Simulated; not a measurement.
## A run on TiCo$_{3}$ that went wrong

The input below was meant for crystalline TiCo$_{3}$, with r2SCAN, plane waves and PAW.

```yaml
crystal:
  lattice:
    - [3.614, 0.0, 0.0]
    - [0.0, 3.614, 0.0]
    - [0.0, 0.0, 3.614]
  atoms:
    - { symbol: Ti, position: [0.0, 0.0, 0.0] }
    - { symbol: Co, position: [0.0, 0.5, 0.5] }
    - { symbol: Co, position: [0.5, 0.0, 0.5] }
    - { symbol: Co, position: [0.5, 0.5, 0.0] }
basis:
  ecutwfc: 500
kpoints:
  mp_grid: { grid: [12, 12, 12] }
hamiltonian:
  xc: r2scan
scf:
  occupations: { method: gaussian, width: 0.1 }
  max_iter: 79
output:
  forces: true
  stress: true
  eigenvalues: true
magnetization:
  spin_polarized: true
  initial_magnetization: 9.0
  spin_locking: { lock_magnetization: hard }
```

Command:

```bash
dft run input.yaml --threads 1 --pin off --max-ram 2560MiB --backend cpu --events-out ev --progress --plain --runs-dir out
```

Output, shortened (HF is the Harris–Foulkes energy, dr2 the density residual in eV):

```text
k-points: 84 of 1728
PAW frozen core: Ti, regenerated for the run's functional (the file was generated under x = pbe(κ = 0.804, μ = 0.2195), c = pbe(β = 0.0667))
PAW frozen core: Co, regenerated for the run's functional (the file was generated under x = pbe(κ = 0.804, μ = 0.2195), c = pbe(β = 0.0667))
Initial density: superposition of atomic densities
Starting moments: Σ|m| = 9 μB on 4 of 4 sites
SCF iter   1: HF=-17895.113226 eV  Δρ=1.16e-1 (↑3.99e-2 ↓1.16e-1) dr2=3.85e0  dr2_τ=5.11e-2  dr2_m=1.92e0  M=9.000 μB ∫|m|=9.017 μB
spin=Collinear: Kerker preconditioning applied to the charge; magnetization (m = ρ↑ − ρ↓) channel mixes plain (no charge-response kernel on spin).
SCF iter   2: HF=-17894.350818 eV  Δρ=2.52e-2 (↑1.63e-2 ↓2.52e-2) dr2=5.77e-1  dr2_τ=2.73e-2  dr2_m=2.53e-2  M=9.000 μB ∫|m|=9.049 μB  κ⁻¹=1.0e0(r=1)
SCF iter   3: HF=-17895.029818 eV  Δρ=1.36e-2 (↑1.14e-2 ↓1.36e-2) dr2=1.50e-1  dr2_τ=1.95e-3  dr2_m=2.42e-3  M=9.000 μB ∫|m|=9.064 μB  κ⁻¹=3.0e-2(r=2)
SCF iter   4: HF=-17895.939570 eV  Δρ=2.36e-2 (↑1.34e-2 ↓2.36e-2) dr2=1.92e-1  dr2_τ=3.03e-3  dr2_m=6.54e-2  M=9.000 μB ∫|m|=9.058 μB
   ...
SCF iter  17: HF=-17896.143587 eV  Δρ=9.18e-6 (↑7.96e-6 ↓9.18e-6) dr2=8.92e-8  dr2_τ=1.11e-9  dr2_m=9.13e-10  M=9.000 μB ∫|m|=9.057 μB  κ⁻¹=2.9e-6(r=8)
SCF iter  18: HF=-17896.143587 eV  Δρ=3.29e-6 (↑3.29e-6 ↓2.71e-6) dr2=6.82e-9  dr2_τ=5.32e-10  dr2_m=1.83e-10  M=9.000 μB ∫|m|=9.057 μB  κ⁻¹=5.1e-6(r=8)
SCF iter  19: F=-17896.143587 eV  HF=-17896.143587 eV  Δρ=5.62e-6 (↑2.77e-6 ↓5.62e-6) dr2=2.67e-8  dr2_τ=1.72e-10  dr2_m=1.66e-9  M=9.000 μB ∫|m|=9.057 μB
SCF 1 converged in 19 iterations: F = -17896.143587 eV  dr2 = 2.67e-8
this state was not tested for a lower state beside it, because the mixer in use, unlike msr1, does not test its closes by its own steps (another_mixer; see scf.mixing.algorithm and scf.lower_state_search)
SCF converged after 19 iterations
Magnetization: 9.0000 μB (36.0000 up, 27.0000 down)
Absolute magnetization: 9.0567 μB (∫|ρ↑−ρ↓|, with the PAW one-centre terms)
Per-site moments (μB) at R_I (Å): [(1.0977, 1.0541), (2.4537, 1.0541), (2.4537, 1.0541), (2.4537, 1.0541)]
Free energy (F): -17896.143587 eV
E sigma→0 (E₀):  -17896.128473 eV
Entropy (-TS):   -0.030228 eV (-7.557 meV/atom)
Fermi energy:    18.227319 (↑ 19.228768, ↓ 17.225871) eV
--- Forces (eV/Å), atoms counted from 1 ---
  atom   1  Ti    -0.00000000     0.00000000     0.00000000
  atom   2  Co     0.00000000     0.00000000     0.00000000
  atom   3  Co     0.00000000    -0.00000000     0.00000000
  atom   4  Co     0.00000000     0.00000000     0.00000000
--- Stress (GPa, compression-positive) ---
       27.559985      -0.000000       0.000000
       -0.000000      27.559985       0.000000
        0.000000       0.000000      27.559985
  P = ⅓ Tr σ = 27.5600 GPa (275.600 kbar)
```

**Question.** Which fault does the input hold?
A. Cartesian positions typed as fractional ones
B. A total moment locked at a wrong value
C. An SCF threshold too tight for the iterations allowed
D. An unconverged density accepted at the iteration limit
E. A smearing wider than the gap allows

**Answer.** B. The lock holds the cell at a moment that isn't its own. The cure is the lock released.

Fix (which also takes the iteration limit of the reference run):

```diff
 crystal:
   atoms:
-    - { symbol: Ti, position: [0.0, 0.0, 0.0] }
-    - { symbol: Co, position: [0.0, 0.5, 0.5] }
-    - { symbol: Co, position: [0.5, 0.0, 0.5] }
-    - { symbol: Co, position: [0.5, 0.5, 0.0] }
+    - { symbol: Ti, position: [0.0, 0.0, 0.0], spin: -0.76 }
+    - { symbol: Co, position: [0.0, 0.5, 0.5], spin: 1.46 }
+    - { symbol: Co, position: [0.5, 0.0, 0.5], spin: 1.46 }
+    - { symbol: Co, position: [0.5, 0.5, 0.0], spin: 1.46 }
 scf:
-  max_iter: 79
 magnetization:
-  initial_magnetization: 9.0
-  spin_locking: { lock_magnetization: hard }
```

With the mended input the run converges and gives no gap, site moments (μB) Ti -0.68, Co +1.35 (×3). The faulty run's energy lay 889 meV per atom higher. The faulty run also carried warnings: given moment on shells; locked moment state unchecked; stability check not made.

The mended run took 88 s on 1 thread of Oxide Virtual Turin-like Processor (Zen 5), with other jobs on the host, peak memory 0.75 GiB.